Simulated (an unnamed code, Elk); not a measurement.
Density of states of ThSb

```
Th Sb
1.0
     0.00000    3.15900    3.15900
     3.15900    0.00000    3.15900
     3.15900    3.15900    0.00000
Th Sb
1 1
Direct
  0.00000 0.00000 0.00000
  0.50000 0.50000 0.50000
```

The conventional cell has a = 6.318 Å, b = 6.318 Å, c = 6.318 Å, α = 90.00°, β = 90.00°, γ = 90.00°. Around Th (atom 1) lie 6 Sb at 3.16 Å. Around Sb (atom 2) lie 6 Th at 3.16 Å.

The cell is COD entry 9008745, as deposited and not checked against the literature; nothing was relaxed.

Spin–orbit coupling is left out, though it moves levels of the heavy atoms by tenths of an eV or more.

These are results of Elk 11.2.3 with local patches, DFT, PBE, all-electron APW+lo, Dirac cores, scalar-relativistic bands, not measurements.

Settings: a Γ-centred 9×9×9 k mesh, Fermi–Dirac smearing of 0.0816 eV, R·Kmax = 8 on the mean sphere radius, lmax = 10, no spin polarisation; local orbitals for empty d or f shells were added to the species files; the unnamed code's LAPW agrees with Elk's plain run of this crystal in finding no gap (where the two part, Elk's levels and gaps are left out).

States per eV and cell, averaged over 0.4 eV, from -9.8 to 5.9 eV, with energies (bin centres) from the Fermi level; empty bins are left out. The partial columns, the largest 5 alone, are parts inside the muffin-tin spheres by angular momentum, or the part between the spheres (interstitial), summed over atoms of an element.

```
E (eV)  total  Th f  interstitial  Th d  Sb p  Sb s
  -9.7   0.92  0.00          0.29  0.02  0.00  0.55
  -9.3   2.25  0.01          0.65  0.07  0.00  1.40
  -8.9   1.57  0.01          0.43  0.04  0.00  0.99
  -8.5   0.19  0.00          0.05  0.00  0.00  0.12
  -5.0   0.03  0.00          0.02  0.00  0.01  0.00
  -4.7   0.34  0.00          0.19  0.02  0.08  0.00
  -4.3   1.02  0.01          0.57  0.08  0.26  0.01
  -3.9   1.46  0.02          0.79  0.12  0.39  0.02
  -3.5   1.22  0.03          0.64  0.11  0.34  0.02
  -3.1   1.19  0.02          0.57  0.17  0.36  0.01
  -2.7   3.61  0.07          1.67  0.60  1.12  0.01
  -2.3   4.15  0.13          1.98  0.61  1.22  0.01
  -2.0   1.91  0.14          0.87  0.26  0.57  0.00
  -1.6   0.60  0.07          0.25  0.06  0.19  0.00
  -1.2   0.23  0.03          0.11  0.04  0.04  0.00
  -0.8   0.52  0.08          0.25  0.11  0.06  0.00
  -0.4   0.99  0.19          0.46  0.22  0.07  0.00
   0.0   1.64  0.44          0.70  0.33  0.09  0.00
   0.4   1.94  0.64          0.77  0.37  0.07  0.01
   0.7   2.60  1.27          0.80  0.40  0.04  0.00
   1.1   6.68  4.47          1.39  0.61  0.05  0.01
   1.5  11.09  9.11          1.29  0.46  0.05  0.01
   1.9   9.66  8.31          0.79  0.44  0.03  0.00
   2.3   4.91  3.17          0.68  0.92  0.05  0.01
   2.7   5.04  2.00          1.10  1.61  0.11  0.03
   3.1   4.33  1.08          1.18  1.53  0.12  0.11
   3.4   2.40  0.48          0.69  0.86  0.07  0.07
   3.8   1.38  0.30          0.33  0.54  0.16  0.01
   4.2   2.20  0.45          0.55  0.74  0.30  0.03
   4.6   1.88  0.31          0.55  0.57  0.22  0.08
   5.0   1.93  0.28          0.66  0.53  0.17  0.13
   5.4   1.79  0.20          0.68  0.46  0.14  0.13
   5.8   1.50  0.15          0.63  0.32  0.13  0.09
```

Question: Which of the resolved shells contributes most within 0.3 eV of the Fermi level?

Answer: Th f, with 29 % of all states there; Th d follows with 20 %.

Question: Where is the centre of the filled Th d states between -15 eV and the top of the filled states?

Answer: -2.61 eV from the Fermi level.

Wall times with 2 atoms in the input: unnamed code, 26 s on one thread (processor not recorded). Some hosts were shared, and the unnamed code was a development build.
